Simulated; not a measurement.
## BN: the effect of functional

The system is BN.

```xyz
2
Lattice="1.2256 0.7076 3.3041 -1.2256 0.7076 3.3041 0.0000 -1.4152 3.3041" Properties=species:S:1:pos:R:3 pbc="T T T"
N     0.0000    0.0000    6.6138
B     0.0000    0.0000    0.0033
```

The cell is a database's computed one.

The cell isn't the ideal one: volume scaled by 0.94.

Alike in all runs:

| Quantity | Value |
| --- | --- |
| Program | unnamed code |
| Task | single point |
| Potentials or basis | all-electron LAPW, scalar-relativistic |
| Basis error allowed | 0.001 eV/atom |
| k mesh | 12 × 12 × 12 |
| Occupations | fermi-dirac, width 0.05 eV |
| Spin | no spin polarisation |

```tsv
functional	cutoff	gap on the mesh (eV)	pressure (GPa)
LDA	550 eV (chosen from the basis error)	4.17	12.0
PBEsol	547 eV (chosen from the basis error)	4.25	17.3
r2SCAN	547 eV (chosen from the basis error)	?	?
```

Problem. What does the run with functional r2SCAN give?

Solution. gap on the mesh 4.87 eV; pressure 16.5 GPa.

A k mesh can miss the band edges.

Runs at the PBE level aren't shown here.

Time and hardware: 3 timed runs behind this (inputs of 2 atoms) took 39 to 63 s of wall time each, on one thread of Arm Neoverse N1 or Arm Neoverse V1. The hosts were shared with other jobs. The program was a development build.
